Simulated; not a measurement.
Ga2AsP: the effect of functional

The system is Ga2AsP.

```
As Ga P
1.0
     1.97812    1.14207    6.45976
    -1.97812    1.14207    6.45976
     0.00000   -2.28414    6.45976
As Ga P
1 2 1
Direct
  0.87507 0.87507 0.87507
  0.49751 0.49751 0.49751
  0.00244 0.00244 0.00244
  0.37498 0.37498 0.37498
```

The cell comes from a database or a generator and needn't be the stable form of this composition.

The cell isn't the ideal one: volume scaled by 1.02.

Alike in all runs:

```yaml
Program: an electronic-structure code
Task: single point
Potentials_or_basis: built-in PAW
k_mesh: 8 × 8 × 8
Occupations: fermi-dirac, width 0.05 eV
Spin: no spin polarisation
```

| functional | cutoff | gap on the mesh (eV) | pressure (GPa) | largest force (eV/Å) |
| --- | --- | --- | --- | --- |
| LDA | 420 eV (not typed: the program's choice for these potentials) | 0.65 | -3.9 | 0.01 |
| PBEsol | 420 eV (not typed: the program's choice for these potentials) | 0.79 | -1.8 | 0.01 |
| r2SCAN | 500 eV (not typed: the program's choice for these potentials) | ? | ? | ? |

Problem. What does the run with functional r2SCAN give?

Solution. gap on the mesh 1.33 eV; pressure -1.5 GPa; largest force 0.02 eV/Å.

Caveats: the PAW data sets come from PBE, with cores solved anew for the run's functional, which leaves a small shift of forces and pressure.

A k mesh can miss the band edges.

Runs at the PBE level aren't shown here.

Wall time of the runs with 4 atoms in the input: LDA single point, 8.8 s; PBEsol single point, 9.3 s; r2SCAN single point, 18 s. They ran on one thread of Intel Xeon at 2.3 GHz. Launch command: `dft run input.yaml --threads 1 --pin off --max-ram 3584MiB --backend cpu --events-out ev --progress --plain --runs-dir out`. Each time covers all that its run computed. The hosts were shared, and the program was a development build.
